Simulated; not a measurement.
17O nuclear quadrupole resonance in TeH2O4

Cell: a Materials Project structure (computed, not necessarily an observed phase), taken as it stands.

```cif
data_TeH2O4
_symmetry_space_group_name_H-M 'P2_1/c'
_symmetry_Int_Tables_number 14
_cell_length_a 5.8950
_cell_length_b 4.8531
_cell_length_c 5.2249
_cell_angle_alpha 90.000
_cell_angle_beta 116.148
_cell_angle_gamma 90.000
loop_
_atom_site_label
_atom_site_type_symbol
_atom_site_symmetry_multiplicity
_atom_site_Wyckoff_symbol
_atom_site_fract_x
_atom_site_fract_y
_atom_site_fract_z
Te Te 2 a 0.0000 0.5000 0.5000
H H 4 e 0.6084 0.2597 0.1980
O7 O 4 e 0.6634 0.3650 0.3760
O11 O 4 e 0.1107 0.1867 0.3585
```

One atom of each set is listed.

All values are calculated (DFT, r2SCAN, plane waves and PAW, scalar-relativistic, 500 eV cutoff, Γ-centred 4×4×5 k-points, Fermi–Dirac smearing 0.02 eV), not measured.

17O: I = 5/2, Q = -25.58 mb (year-2017 value). Static lattice, zero field.

(1) At which frequencies do the 17O NQR lines lie?

Answers

(1) For I = 5/2 and η = 0 the lines are 3|C_Q|/20 and twice that; η pulls their ratio below 2. At large η the states mix, and weaker lines appear at sums of the main ones; lines under 5 % of the strongest are left out.

```json
{"site": "O7", "atoms": "4", "V_zz (10²¹ V/m²)": "-14.17", "C_Q (MHz)": "8.76", "η": "0.80", "line frequencies (MHz)": "2.02, 2.40, 4.42"}
{"site": "O11", "atoms": "4", "V_zz (10²¹ V/m²)": "15.27", "C_Q (MHz)": "-9.45", "η": "0.54", "line frequencies (MHz)": "1.80, 2.70"}
```

At O11 V_zz runs parallel to the line that joins its two neighbours (within 1°).

Without spin–orbit coupling the gradients at and beside Te can be off by some per cent, at some sites by more.

Hardware: 1 thread of Arm Neoverse V2 (aarch64; 8 cores open to the job, memory cap 2.5 GiB, no GPU), a shared host with a load of 0.6 a core. Wall time 39 s, CPU time 39 s, peak memory 0.77 GiB.
